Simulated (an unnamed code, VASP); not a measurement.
## One calculation of AgCl, two programs

File INCAR:

```
SYSTEM = AgCl
ALGO = Normal
EDIFF = 1E-7
ENCUT = 520
GGA = PS
ISIF = 2
ISMEAR = 0
LASPH = .TRUE.
LCHARG = .FALSE.
LREAL = .FALSE.
LWAVE = .FALSE.
NBANDS = 16
NELM = 100
PREC = Accurate
SIGMA = 0.02
```

KPOINTS

```
k-points
0
G
  8 8 8
  0 0 0
```

POSCAR

```
AgCl
1.0
    0.0000000000      2.6943648085      2.6943648085
    2.6943648085      0.0000000000      2.6943648085
    2.6943648085      2.6943648085      0.0000000000
Ag Cl
1 1
Direct
    0.5000000000      0.5000000000      0.5000000000
    0.0000000000      0.0000000000      0.0000000000
```

Input for the unnamed code:

```yaml
crystal:
  lattice:
    - [0.0, 2.6943648085, 2.6943648085]
    - [2.6943648085, 0.0, 2.6943648085]
    - [2.6943648085, 2.6943648085, 0.0]
  atoms:
    - { symbol: Ag, position: [0.5, 0.5, 0.5] }
    - { symbol: Cl, position: [0.0, 0.0, 0.0] }
basis:
  ecutwfc: 420
kpoints:
  mp_grid: { grid: [8, 8, 8] }
hamiltonian:
  xc: pbesol
scf:
  occupations: { method: gaussian, width: 0.02 }
output:
  forces: true
  stress: true
  eigenvalues: true
```

Alike in both runs: task single point; functional PBEsol; k mesh 8 × 8 × 8; occupations gaussian, width 0.02 eV; no spin polarisation.

|  | VASP | unnamed code |
| --- | --- | --- |
| version | VASP 6.6.1 | unnamed code |
| potentials or method | VASP PAW PBE potentials, release 64 (Ag, Cl) | scalar-relativistic, plane waves, PAW |
| plane-wave cutoff (eV) | 520 | 420 |
| valence electrons in the cell | 18 | 26 |

The unnamed code gave:

```
gap on the k mesh at the Fermi level (eV) : 0.73
least direct gap on the mesh (eV)         : 3.35
pressure (GPa)                            : 2.0
```

Question: What did VASP give for the same quantities?

Answer: gap on the k mesh at the Fermi level (eV): 0.72; least direct gap on the mesh (eV): 3.35; pressure (GPa): 1.9.

With one functional, cell and mesh, what is left measures potentials, basis and numerics. The two sets of potentials don't hold the same shells in valence.

Caveats: the PAW data sets were made with another functional, which shifts forces and pressure a little (VASP). A k mesh can miss the band edges.

Run times:

- unnamed code: 2.7 s of wall time on 1 thread (processor not recorded), started by `dft run input.yaml --threads 1 --pin off --max-ram 1331MiB --backend cpu --events-out ev --progress --plain --runs-dir out`.

Each time is that of a single run on a host shared with other jobs, which can slow it. A run may also have computed things that aren't shown. The unnamed code was a development build.
